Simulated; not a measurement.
## How the field gradients follow the size of the cell in Ge2Pt

Reference cell: a COD entry, its atoms then relaxed with PBE in this cell.

Space group Pnnm (No. 58); a = 5.7790, b = 6.1970, c = 2.9140 Å.

```
site  Wyckoff  site symmetry       x       y       z
  Ge       4g            ..m  0.1657  0.6281  0.0000
  Pt       2a          ..2/m  0.0000  0.0000  0.0000
```

One atom of each set is listed.

All values are calculated (DFT, PBE, plane waves and PAW, scalar-relativistic, 420 eV cutoff, Γ-centred 8×8×16 k-points, Fermi–Dirac smearing 0.05 eV), not measured.

The cell is scaled uniformly, and the ions relax again at each size.

```tsv
V/V₀	Ge V_zz (η)	Pt V_zz (η)
0.94	10.66 (0.45)	18.24 (0.47)
0.96	10.32 (0.50)	17.18 (0.45)
0.98	9.98 (0.55)	16.15 (0.44)
1.00	?	?
1.02	9.30 (0.68)	14.17 (0.40)
1.04	8.95 (0.75)	13.21 (0.38)
1.06	8.60 (0.82)	12.29 (0.35)
```

**Question.** Fill in the row for V/V₀ = 1.00 (V_zz in 10²¹ V/m²).

**Answer.** Ge: 9.64 (0.61), Pt: 15.15 (0.42). Worked for Pt: a power law through the other 6 rows, |V_zz| = 15.01 × (V/V₀)^-3.28, gives 15.01 at V/V₀ = 1.00, against 15.15 from the run (-0.9 %). Logarithmic slopes d ln|V_zz|/d ln V over the series: Ge -1.8, Pt -3.3. Point charges on a uniformly scaled lattice would give −1; atoms that shift within the cell as it changes, and charge that moves in the bonds, make the difference.

At this cell the PBE pressure is 6 GPa, so with PBE the cell would grow if it were relaxed. With no gap above 0.1 eV, as in a metal, the gradients can converge slowly in k. Spin–orbit coupling is left out, which by the program's warning shifts gradients at and beside heavy atoms such as Pt by some per cent, and by up to a factor of two.

Run times: 7 timed runs behind this (inputs of 6 atoms) took 35 to 58 s of wall time each (median 48 s), on one thread of AMD EPYC 9R45 (Zen 5). Launch command: `dft run input.yaml --threads 1 --pin off --max-ram 3072MiB --backend cpu --events-out ev --progress --plain --runs-dir out`. The hosts were shared, and the program was a development build.
